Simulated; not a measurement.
Set up this calculation, as the native input.

- Task: relaxation of cell and atoms
- Functional: RPBE
- Dispersion: D3(BJ)
- Potentials or basis: built-in PAW
- Cutoff: 420 eV (not typed: the program's choice for these potentials)
- k mesh: 8 × 8 × 8
- Occupations: fermi-dirac, width 0.05 eV
- Spin: no spin polarisation

InSe:

```xyz
4
Lattice="2.0000 1.1547 8.4400 -2.0000 1.1547 8.4400 0.0000 -2.3094 8.4400" Properties=species:S:1:pos:R:3 pbc="T T T"
In    0.0000    0.0000   22.4994
In    0.0000    0.0000    0.0000
Se    0.0000    0.0000    4.3525
Se    0.0000    0.0000    9.7102
```

These files were run (other wordings do the same):

input.yaml

```yaml
crystal:
  lattice:
    - [2.0, 1.1547005384, 8.44]
    - [-2.0, 1.1547005384, 8.44]
    - [0.0, -2.3094010768, 8.44]
  atoms:
    - { symbol: In, position: [0.8886, 0.8886, 0.8886] }
    - { symbol: In, position: [0.0, 0.0, 0.0] }
    - { symbol: Se, position: [0.1719, 0.1719, 0.1719] }
    - { symbol: Se, position: [0.3835, 0.3835, 0.3835] }
hamiltonian:
  xc: rpbe
  pseudopotentials: { kind: paw }
  dispersion: d3bj
kpoints:
  mp_grid: { grid: [8, 8, 8] }
scf:
  occupations: { method: fermi_dirac, width: 0.05 }
output:
  forces: true
  stress: true
relax:
  f_tol: 0.01
  max_steps: 40
  cell: { stress_tol: 0.05 }
```

Potentials or basis: built-in PAW.

Launch:

```console
$ dft run input.yaml --threads 2 --pin off --max-ram 5632MiB --backend cpu --events-out ev --progress --plain --runs-dir out
```

It gave:

The relaxed volume is 23.65 Å³/atom, the relaxed cell is a = 8.106 Å, b = 8.106 Å, c = 8.106 Å, α = 26.67°, β = 26.67°, γ = 26.67° and the space group after relaxing (to 0.05 Å) is R3m (No. 160). The energy gained by relaxing is 114.3 meV/atom. The ionic steps are 7. The pressure after relaxing is 0.0 GPa and the largest force after relaxing is 0.005 eV/Å. The band gap on the k mesh is 0.71 eV.

Caveat: the volume moved by over 15 %; the plane-wave basis is chosen anew once the cell has moved, so the energies of steps on either side of that aren't comparable; spin-orbit coupling is left out, which moves the levels of the heavy elements; the volume moved by -19 % from the deposited cell, more than functionals usually miss; the PAW data sets come from PBE, with cores solved anew for the run's functional, which leaves a small shift of forces and pressure.

Wall time 120 s on 2 threads of Intel(R) Xeon(R) Processor @ 2.50GHz (Skylake/Cascade Lake), with other jobs on the host, peak memory 0.53 GiB.
